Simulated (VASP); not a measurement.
# Li2O (Fm-3m) in VASP: further runs

Runs on Li2O. Level: PBE. Tasks: single point, relaxation of cell and atoms.

All numbers are computed with VASP 6.6.1; they aren't measurements. Logs are shortened: lines on timing, memory, paths and dates and some standing lists are left out, and cuts for length are marked.

### 1 The cell of the first run

Symmetry: Fm-3m, No. 225, cubic system. The conventional cell has a = 4.625 Å, b = 4.625 Å, c = 4.625 Å, α = 90.00°, β = 90.00°, γ = 90.00°. Around Li (site symmetry -43m) lie 4 O at 2.00 Å. O (site symmetry m-3m) has 8 Li at 2.00 Å as nearest neighbours.

### 2 Single point, PBE (relaxed under DFT PBE, scalar-relativistic, plane waves, PAW)

INCAR reads:

```
  ALGO = Normal
  EDIFF = 1E-7
  ENCUT = 520
  GGA = PE
  ISIF = 2
  ISMEAR = 0
  LASPH = True
  LCHARG = False
  LREAL = False
  LWAVE = False
  NBANDS = 13
  NELM = 80
  PREC = Accurate
  SIGMA = 0.01
```

KPOINTS reads:

```
k-points
0
Gamma
  8 8 8
```

POSCAR reads:

```
Li2O
1.0
    0.0000000000      2.3124753593      2.3124753593
    2.3124753593      0.0000000000      2.3124753593
    2.3124753593      2.3124753593      0.0000000000
Li O
2 1
Direct
    0.2500000000      0.2500000000      0.2500000000
    0.7500000000      0.7500000000      0.7500000000
    0.0000000000      0.0000000000      0.0000000000
```

Potentials or basis: VASP PAW PBE potentials, release 64 (Li_sv, O).

On the command line:

```sh
> cat potpaw_PBE.64/Li_sv/POTCAR potpaw_PBE.64/O/POTCAR > POTCAR
> mpirun -np 1 vasp_std > vasp.out
```

OUTCAR:

```text
EDIFF = 1E-7
   ENCUT = 520
   GGA = PE
   ISIF = 2
   ISMEAR = 0
   LASPH = True
   LREAL = False
   NELM = 80
   PREC = Accurate

 ion  position               nearest neighbor table
   1  0.250  0.250  0.250-   3 2.00   3 2.00   3 2.00   3 2.00   2 2.31   2 2.31   2 2.31   2 2.31
                             2 2.31   2 2.31
   2  0.750  0.750  0.750-   3 2.00   3 2.00   3 2.00   3 2.00   1 2.31   1 2.31   1 2.31   1 2.31
                             1 2.31   1 2.31
   3  0.000  0.000  0.000-   2 2.00   2 2.00   2 2.00   1 2.00   1 2.00   1 2.00   2 2.00   1 2.00

  LATTYP: Found a face centered cubic cell.
 ALAT       =     4.6249507186

  Lattice vectors:

 A1 = (   0.0000000000,   2.3124753593,   2.3124753593)
 A2 = (   2.3124753593,   0.0000000000,   2.3124753593)
 A3 = (   2.3124753593,   2.3124753593,   0.0000000000)

Analysis of symmetry for initial positions (statically):
=====================================================================
 Subroutine PRICEL returns:
 Original cell was already a primitive cell.

 Routine SETGRP: Setting up the symmetry group for a
 face centered cubic supercell.

 Subroutine GETGRP returns: Found 48 space group operations
[... 9 lines left out ...]

 Routine SETGRP: Setting up the symmetry group for a
 face centered cubic supercell.

 Subroutine GETGRP returns: Found 48 space group operations
[... 11 lines left out ...]
                                     Primitive cell

  volume of cell :      24.7321

  direct lattice vectors                    reciprocal lattice vectors
     0.000000000  2.312475359  2.312475359    -0.216218520  0.216218520  0.216218520
     2.312475359  0.000000000  2.312475359     0.216218520 -0.216218520  0.216218520
     2.312475359  2.312475359  0.000000000     0.216218520  0.216218520 -0.216218520

  length of vectors
     3.270334016  3.270334016  3.270334016     0.374501462  0.374501462  0.374501462

  position of ions in fractional coordinates (direct lattice)
     0.250000000  0.250000000  0.250000000
     0.750000000  0.750000000  0.750000000
     0.000000000  0.000000000  0.000000000

  ion indices of the primitive-cell ions
   primitive index   ion index
                 1           1
                 2           2
                 3           3

----------------------------------------------------------------------------------------

 KPOINTS: k-points

Automatic generation of k-mesh.
 Grid dimensions read from file:
 generate k-points for:    8    8    8

 Generating k-lattice:

  Cartesian coordinates                     Fractional coordinates (reciprocal lattice)
    -0.027027315  0.027027315  0.027027315     0.125000000  0.000000000  0.000000000
     0.027027315 -0.027027315  0.027027315     0.000000000  0.125000000  0.000000000
     0.027027315  0.027027315 -0.027027315     0.000000000  0.000000000  0.125000000

  Length of vectors
     0.046812683  0.046812683  0.046812683

  Shift w.r.t. Gamma in fractional coordinates (k-lattice)
     0.000000000  0.000000000  0.000000000

 Subroutine IBZKPT returns following result:
 ===========================================

 Found     29 irreducible k-points:

 Following reciprocal coordinates:
            Coordinates               Weight
  0.000000  0.000000  0.000000      1.000000
  0.125000  0.000000  0.000000      8.000000
  0.250000  0.000000  0.000000      8.000000
  0.375000  0.000000  0.000000      8.000000
  0.500000  0.000000  0.000000      4.000000
  0.125000  0.125000  0.000000      6.000000
[... 16 lines left out ...]
  0.500000  0.250000  0.125000     48.000000
 -0.375000  0.250000  0.125000     24.000000
 [... further k-points ...]
   k-points           NKPTS =     29   k-points in BZ     NKDIM =     29   number of bands    NBANDS=     13
   number of dos      NEDOS =    301   number of ions     NIONS =      3
   total plane-waves  NPLWV =  13824
   dimension x,y,z NGX =    24 NGY =   24 NGZ =   24
   dimension x,y,z NGXF=    48 NGYF=   48 NGZF=   48
   ions per type =               2   1
   NGX,Y,Z   is equivalent  to a cutoff of  12.20, 12.20, 12.20 a.u.
   NGXF,Y,Z  is equivalent  to a cutoff of  24.40, 24.40, 24.40 a.u.
 SYSTEM =  unknown system
   PREC   = accura    normal or accurate (medium, high low for compatibility)
   ISTART =      0    job   : 0-new  1-cont  2-samecut
   ICHARG =      2    charge: 1-file 2-atom 10-const
   ISPIN  =      1    spin polarized calculation?
   LNONCOLLINEAR =      F non collinear calculations
   LSORBIT =      F    spin-orbit coupling
   LASPH  =      T    aspherical Exc in radial PAW
   ENCUT  =  520.0 eV  38.22 Ry    6.18 a.u.   6.08  6.08  6.08*2*pi/ulx,y,z
   NELM   =     80;   NELMIN=  2; NELMDL= -5     # of ELM steps
   EDIFF  = 0.1E-06   stopping-criterion for ELM
   LREAL  =      F    real-space projection
   EDIFFG = 0.1E-05   stopping-criterion for IOM
   NSW    =      0    number of steps for IOM
   IBRION =     -1    ionic relax: 0-MD 1-quasi-New 2-CG
   NFREE  =      0    steps in history (QN), initial steepest desc. (CG)
   ISIF   =      2    stress and relaxation
   ISYM   =      2    0-nonsym 1-usesym 2-fastsym
   POTIM  = 0.5000    time-step for ionic-motion
   TEBEG  =    0.0;   TEEND  =   0.0 temperature during run
   PSTRESS=    0.0 pullay stress
   NELECT =      12.0000    total number of electrons
   NUPDOWN=      -1.0000    fix difference up-down
   EMIN   =  10.00;   EMAX   =-10.00  energy-range for DOS
   EFERMI =   0.00;   METHOD = LEGACY
   ISMEAR =     0;   SIGMA  =   0.01  broadening in eV -4-tet -1-fermi 0-gaus
   EFERMI_NEDOS =   21; number of points for ismear=-14 and -15
   IALGO  =     38    algorithm
   IMIX   =      4    mixing-type and parameters
     AMIX     =   0.40;   BMIX     =  1.00
     AMIX_MAG =   1.60;   BMIX_MAG =  1.00
  volume/ion in A,a.u.               =       8.24        55.63
  Fermi-wavevector in a.u.,A,eV,Ry     =   1.286416  2.430974 22.515824  1.654866
  Thomas-Fermi vector in A             =   2.418492
   LORBIT       =      0    0 simple, 1 ext, 2 COOP (PROOUT), +10 PAW based schemes
   GGA     = PE    functional components
   LHFCALC =     F    Hartree Fock is set to
   AEXX    =    0.0000 exact exchange contribution
   IVDW    =     0    specifies the selected vdW correction
   LEPSILON=     F    determine dielectric tensor
   LRPA    =     F    only Hartree local field effects (RPA)
 non-spin polarized calculation
 Gauss-broadening in eV      SIGMA  =   0.01
  energy-cutoff  :      520.00
  volume of cell :       24.73
 maximum number of plane-waves:       684
   NGX = 13   NGY = 13   NGZ = 13

 number of electron      11.9999975 magnetization

 Free energy of the ion-electron system (eV)
  ---------------------------------------------------
  ext. energy  EPLUGINS =         0.00000000
  ---------------------------------------------------
  free energy    TOTEN  =       -14.34724793 eV

  energy without entropy =      -14.34724793  energy(sigma->0) =      -14.34724793

 E-fermi :   1.4644     XC(G=0):  -9.7371

 val. band max:        1.3227108813   @ k =   0.0000   0.0000   0.0000
 cond. band min:       6.2880157254   @ k =   0.5000   0.5000   0.0000
 fundamental gap:      4.9653048441
 Fermi energy:         1.4644147172

 k-point     1 :       0.0000    0.0000    0.0000
  band No.  band energies     occupation
      1     -41.6787      2.00000
      2     -41.3519      2.00000
      3     -14.1197      2.00000
      4       1.3227      2.00000
      5       1.3227      2.00000
      6       1.3227      2.00000
      7       6.5730      0.00000
      8      13.2345      0.00000
      9      13.2345      0.00000
     10      13.2345      0.00000
     11      20.2797      0.00000
     12      20.2797      0.00000
     13      20.2797      0.00000

 k-point     2 :       0.1250    0.0000    0.0000
  band No.  band energies     occupation
      1     -41.6643      2.00000
      2     -41.3627      2.00000
      3     -14.0900      2.00000
      4       0.8138      2.00000
      5       1.2511      2.00000
      6       1.2511      2.00000
      7       6.9909      0.00000
      8      13.2510      0.00000
      9      13.4487      0.00000
     10      13.4488      0.00000
     11      18.9354      0.00000
     12      18.9354      0.00000
     13      20.7904      0.00000

 k-point     3 :       0.2500    0.0000    0.0000
  band No.  band energies     occupation
      1     -41.6242      2.00000
      2     -41.3938      2.00000
      3     -14.0137      2.00000
      4      -0.2232      2.00000
      5       1.0883      2.00000
      6       1.0883      2.00000
      7       7.9877      0.00000
      8      13.0222      0.00000
      9      13.7062      0.00000
     10      13.7062      0.00000
     11      18.0825      0.00000
     12      18.0825      0.00000
     13      22.0594      0.00000

 k-point     4 :       0.3750    0.0000    0.0000
  band No.  band energies     occupation
      1     -41.5668      2.00000
      2     -41.4423      2.00000
      3     -13.9318      2.00000
      4      -1.1019      2.00000
      5       0.9381      2.00000
      6       0.9381      2.00000
      7       9.2979      0.00000
      8      12.1908      0.00000
      9      13.5242      0.00000
     10      13.5243      0.00000
     11      18.5855      0.00000
     12      18.5855      0.00000
     13      23.4345      0.00000

 k-point     5 :       0.5000    0.0000    0.0000
  band No.  band energies     occupation
      1     -41.5032      2.00000
      2     -41.5021      2.00000
      3     -13.8957      2.00000
      4      -1.4355      2.00000
      5       0.8792      2.00000
      6       0.8792      2.00000
      7      10.5096      0.00000
      8      11.1094      0.00000
      9      13.3604      0.00000
     10      13.3604      0.00000
     11      19.1166      0.00000
     12      19.1166      0.00000
     13      24.0816      0.00000
[... 257 lines left out ...]
 k-point    22 :       0.3750    0.2500    0.1250
  band No.  band energies     occupation
      1     -41.5979      2.00000
      2     -41.4132      2.00000
      3     -13.9600      2.00000
      4      -0.3254      2.00000
      5       0.4725      2.00000
      6       0.9001      2.00000
      7       8.0667      0.00000
      8      12.7956      0.00000
      9      14.0675      0.00000
     10      15.3065      0.00000
     11      15.3881      0.00000
     12      21.2246      0.00000
     13      23.5565      0.00000

 k-point    23 :       0.5000    0.2500    0.1250
  band No.  band energies     occupation
      1     -41.5517      2.00000
      2     -41.4520      2.00000
      3     -13.8952      2.00000
      4      -0.8810      2.00000
      5       0.2986      2.00000
      6       0.6836      2.00000
      7       8.7759      0.00000
      8      12.0194      0.00000
      9      14.3717      0.00000
     10      14.8285      0.00000
     11      17.0653      0.00000
     12      20.5735      0.00000
     13      23.7380      0.00000

 k-point    24 :      -0.3750    0.2500    0.1250
  band No.  band energies     occupation
      1     -41.5006      2.00000
      2     -41.5001      2.00000
      3     -13.8672      2.00000
      4      -1.1240      2.00000
      5       0.3232      2.00000
      6       0.5195      2.00000
      7       9.2570      0.00000
      8      11.5461      0.00000
      9      14.3528      0.00000
     10      14.7040      0.00000
     11      18.8171      0.00000
     12      19.1820      0.00000
     13      24.2672      0.00000

 [... further k-points ...]

------------------------ aborting loop because EDIFF is reached ----------------------------------------

  FORCE on cell =-STRESS in cart. coord.  units (eV):
  Direction    XX          YY          ZZ          XY          YZ          ZX
  --------------------------------------------------------------------------------------
  -------------------------------------------------------------------------------------
  Total        0.0078045      0.0078045      0.0078045      0.0000000      0.0000000      0.0000000
  in kB        0.5055851      0.5055851      0.5055851      0.0000000      0.0000000      0.0000000
  external PRESSURE =       0.5055851 kB  Pullay stress =       0.0000000 kB

 VOLUME and BASIS-vectors are now :
 -----------------------------------------------------------------------------
  energy-cutoff  :      520.00
  volume of cell :       24.73
      direct lattice vectors                 reciprocal lattice vectors
     0.000000000  2.312475359  2.312475359    -0.216218520  0.216218520  0.216218520
     2.312475359  0.000000000  2.312475359     0.216218520 -0.216218520  0.216218520
     2.312475359  2.312475359  0.000000000     0.216218520  0.216218520 -0.216218520

 POSITION                                       TOTAL-FORCE (eV/Angst)
 -----------------------------------------------------------------------------------
      1.15624      1.15624      1.15624        -0.000000     -0.000000     -0.000000
      3.46871      3.46871      3.46871         0.000000      0.000000      0.000000
      0.00000      0.00000      0.00000         0.000000      0.000000      0.000000
 -----------------------------------------------------------------------------------
    total drift:                               -0.000000      0.000000      0.000000

  FREE ENERGIE OF THE ION-ELECTRON SYSTEM (eV)
  ---------------------------------------------------
  free  energy   TOTEN  =       -14.3472479288 eV

  energy  without entropy=      -14.3472479288  energy(sigma->0) =      -14.34724793
```

Wall time 12 s (1 thread of AMD EPYC 7R43 (Zen 3), shared host); peak memory 0.1 GiB.

What came out:

```
Free energy            : -14.3472 eV
Band gap on the k mesh : 4.97 eV, indirect (least direct gap 5.25 eV)
```

Caveat: the cutoff is under 1.25 times the usual one of these potentials, so pressure, stress and relaxed cells hold a basis-set (Pulay) error. A k mesh can miss the band edges.

### 3 Relaxation of cell and atoms, PBE (relaxed under DFT PBE, scalar-relativistic, plane waves, PAW)

INCAR reads:

```
SYSTEM = Li2O
ALGO = Normal ; EDIFF = 1E-6
EDIFFG = -0.001 ; ENCUT = 600
GGA = PE ; IBRION = 2
ISIF = 3 ; ISMEAR = 0
LASPH = .True. ; LCHARG = .False.
LREAL = .False. ; LWAVE = .False.
NELM = 80 ; NSW = 80
PREC = Accurate ; SIGMA = 0.01
```

KPOINTS reads:

```
k-points
0
Gamma
  8 8 8
  0 0 0
```

POSCAR reads:

```
Li2O
1.0
    0.0000000000      2.2459464584      2.2459464584
    2.2459464584      0.0000000000      2.2459464584
    2.2459464584      2.2459464584      0.0000000000
Li O
2 1
Direct
    0.2500000000      0.2500000000      0.2500000000
    0.7500000000      0.7500000000      0.7500000000
    0.0000000000      0.0000000000      0.0000000000
```

Potentials or basis: VASP PAW PBE potentials, release 64 (Li_sv, O).

On the command line:

```sh
> cat potpaw_PBE.64/Li_sv/POTCAR potpaw_PBE.64/O/POTCAR > POTCAR
> mpirun -np 1 vasp_std > vasp.out
```

OUTCAR:

```text
SYSTEM = Li2O
   EDIFF = 1E-6
   EDIFFG = -0.001
   ENCUT = 600
   GGA = PE
   IBRION = 2
   ISIF = 3
   ISMEAR = 0
   LASPH = .True.
   LREAL = .False.
   NELM = 80
   NSW = 80
   PREC = Accurate

 ion  position               nearest neighbor table
   1  0.250  0.250  0.250-   3 1.95   3 1.95   3 1.95   3 1.95   2 2.25   2 2.25   2 2.25   2 2.25
                             2 2.25   2 2.25
   2  0.750  0.750  0.750-   3 1.95   3 1.95   3 1.95   3 1.95   1 2.25   1 2.25   1 2.25   1 2.25
                             1 2.25   1 2.25
   3  0.000  0.000  0.000-   2 1.95   2 1.95   2 1.95   1 1.95   1 1.95   1 1.95   2 1.95   1 1.95

  LATTYP: Found a face centered cubic cell.
 ALAT       =     4.4918929168

  Lattice vectors:

 A1 = (   0.0000000000,   2.2459464584,   2.2459464584)
 A2 = (   2.2459464584,   0.0000000000,   2.2459464584)
 A3 = (   2.2459464584,   2.2459464584,   0.0000000000)

Analysis of symmetry for initial positions (statically):
[... 612 lines left out ...]
 number of electron      11.9999999 magnetization

------------------------ aborting loop because EDIFF is reached ----------------------------------------
[... 69 lines left out ...]
--------------------------------------- Ionic step       16  -------------------------------------------

 number of electron      11.9999999 magnetization

 Free energy of the ion-electron system (eV)
  ---------------------------------------------------
  ext. energy  EPLUGINS =         0.00000000
  ---------------------------------------------------
  free energy    TOTEN  =       -14.34354189 eV

  energy without entropy =      -14.34354189  energy(sigma->0) =      -14.34354189

 E-fermi :   1.3938     XC(G=0):  -9.7399

 val. band max:        1.3243730081   @ k =   0.0000   0.0000   0.0000
 cond. band min:       6.2914816406   @ k =   0.5000   0.5000   0.0000
 fundamental gap:      4.9671086325
 Fermi energy:         1.3937716730

 k-point     1 :       0.0000    0.0000    0.0000
  band No.  band energies     occupation
      1     -41.6735      2.00000
      2     -41.3461      2.00000
      3     -14.1200      2.00000
      4       1.3244      2.00000
      5       1.3244      2.00000
      6       1.3244      2.00000
      7       6.5785      0.00000
      8      13.2397      0.00000
      9      13.2397      0.00000
     10      13.2398      0.00000
[... 329 lines left out ...]
  FREE ENERGIE OF THE ION-ELECTRON SYSTEM (eV)
  ---------------------------------------------------
  free  energy   TOTEN  =       -14.3435418890 eV

  energy  without entropy=      -14.3435418890  energy(sigma->0) =      -14.34354189

 reached required accuracy - stopping structural energy minimisation
```

OSZICAR:

```text
N       E                     dE             d eps       ncg     rms          rms(c)
DAV:   1     0.389752472580E+02    0.38975E+02   -0.67883E+03   580   0.145E+03
DAV:   2    -0.114757505602E+02   -0.50451E+02   -0.48711E+02   702   0.240E+02
DAV:   3    -0.160473375722E+02   -0.45716E+01   -0.45544E+01  1014   0.613E+01
DAV:   4    -0.160936769371E+02   -0.46339E-01   -0.46312E-01   750   0.707E+00
[... 76 lines left out ...]
DAV:   1    -0.143435417554E+02   -0.87822E-07   -0.41503E-07   296   0.642E-03    0.120E-03
DAV:   2    -0.143435417449E+02    0.10556E-07   -0.14390E-07   296   0.312E-03
  15 F= -.14343542E+02 E0= -.14343542E+02  d E =-.164237E-06
       N       E                     dE             d eps       ncg     rms          rms(c)
DAV:   1    -0.143435419507E+02   -0.19528E-06   -0.16598E-06   302   0.128E-02    0.240E-03
DAV:   2    -0.143435418890E+02    0.61677E-07   -0.57569E-07   296   0.623E-03
  16 F= -.14343542E+02 E0= -.14343542E+02  d E =-.308393E-06
```

It took 30 s on 1 thread of Intel Xeon Platinum 8488C (Sapphire Rapids), shared host; peak memory 0.15 GiB.

What came out:

```
Free energy                            : -14.3435 eV
Relaxed volume                         : 8.24 Å³/atom
Relaxed cell                           : a = 3.270 Å, b = 3.270 Å, c = 3.270 Å, α = 60.00°, β = 60.00°, γ = 60.00°
Space group after relaxing (to 0.05 Å) : Fm-3m (No. 225)
Energy gained by relaxing              : 16.4 meV/atom
Ionic steps                            : 16
Pressure after relaxing                : 0.0 GPa
Band gap on the k mesh                 : 4.97 eV, indirect (least direct gap 5.25 eV)
```

The path:
```csv
step,energy change (eV),largest force (eV/Å),pressure (GPa),volume (Å³)
1,0.0000,0.0000,8.18,22.66
2,-0.0428,0.0000,2.67,23.95
3,-0.0492,0.0000,-0.13,24.76
4,-0.0492,0.0000,0.02,24.72
5,-0.0492,0.0000,0.03,24.72
6,-0.0492,0.0000,0.02,24.72
7,-0.0492,0.0000,0.02,24.72
8,-0.0492,0.0000,0.02,24.72
9,-0.0492,0.0000,0.02,24.72
10,-0.0492,0.0000,0.02,24.72
11,-0.0492,0.0000,0.02,24.72
12,-0.0492,0.0000,0.02,24.72
13,-0.0492,0.0000,0.02,24.72
14,-0.0492,0.0000,0.02,24.72
15,-0.0492,0.0000,0.02,24.72
16,-0.0492,0.0000,0.02,24.72
```

Final structure:
```cif
data_structure
_symmetry_space_group_name_H-M 'P 1'
_symmetry_Int_Tables_number 1
_cell_length_a 3.2697
_cell_length_b 3.2697
_cell_length_c 3.2697
_cell_angle_alpha 60.000
_cell_angle_beta 60.000
_cell_angle_gamma 60.000
_cell_volume 24.72
loop_
_atom_site_label
_atom_site_type_symbol
_atom_site_fract_x
_atom_site_fract_y
_atom_site_fract_z
_atom_site_occupancy
Li1 Li 0.25000 0.25000 0.25000 1
Li2 Li 0.75000 0.75000 0.75000 1
O1 O 0.00000 0.00000 0.00000 1
```

Caveat: the cutoff is under 1.25 times the usual one of these potentials, so pressure, stress and relaxed cells hold a basis-set (Pulay) error. PBE usually gives volumes a little too large and moduli too small.
